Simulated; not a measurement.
**Zone-centre phonons of ZrN at 3 GPa: input and output**

Level of theory: DFT LDA, scalar-relativistic, plane waves, PAW.

Launched with:
```bash
dft run input.yaml --threads 1 --pin off --max-ram 3072MiB --backend cpu --events-out ev --progress --plain --runs-dir out
```

Input (bare energies are in eV):
```yaml
crystal:
  lattice:
    - [3.1304182208, 0.0, 0.0]
    - [-1.5652091104, 2.7110217037, 0.0]
    - [0.0, 0.0, 5.3956219196]
  atoms:
    - { symbol: Zr, position: [0.3333333333, 0.6666666667, 0.25] }
    - { symbol: Zr, position: [0.6666666667, 0.3333333333, 0.75] }
    - { symbol: "N", position: [0.0, 0.0, 0.0] }
    - { symbol: "N", position: [0.0, 0.0, 0.5] }
basis:
  ecutwfc: 420
kpoints:
  mp_grid: { grid: [18, 18, 8] }
hamiltonian:
  xc: lda
scf:
  occupations: { method: fermi_dirac, width: 0.15 }
output:
  eigenvalues: true
phonons:
  method: dfpt
  eigenvectors: true
```

The end of the output:
```
--- Phonons (Γ-DFPT): 4 representative perturbations + reference, on 695 of 2592 k-points (Σ response iterations 27) ---
  k mesh reduced under 2 symmetry operations, with k and −k counted as one. Each operation leaves every solved perturbation unchanged. A smaller set is not used because it would not reduce the number of displacements ...
  ASR residual: 3.646e-4 → 0.000e0 eV/Å²; symmetrization residual: 7.013e-7 eV/Å²
  ASR residual per site (eV/Å²): 3.65e-4 3.65e-4 9.03e-5 9.03e-5
  Γ frequencies (cm⁻¹): 0.00 0.00 0.00 194.38 194.38 250.17 479.71 479.71 494.77 498.05 498.05 668.01
  non-analytic LO–TO correction: not included (Born effective charges unavailable; polar crystals: no LO–TO splitting at Γ)
```

Time: 10 min on 1 thread of Intel(R) Xeon(R) Platinum 8259CL CPU @ 2.50GHz (Skylake/Cascade Lake), on a shared host, peak memory 2.3 GiB.

In a metal, frequencies and elastic constants depend on the k mesh and the smearing, soft modes and shear constants most.

This form isn't the usual stable structure of the compound at low pressure.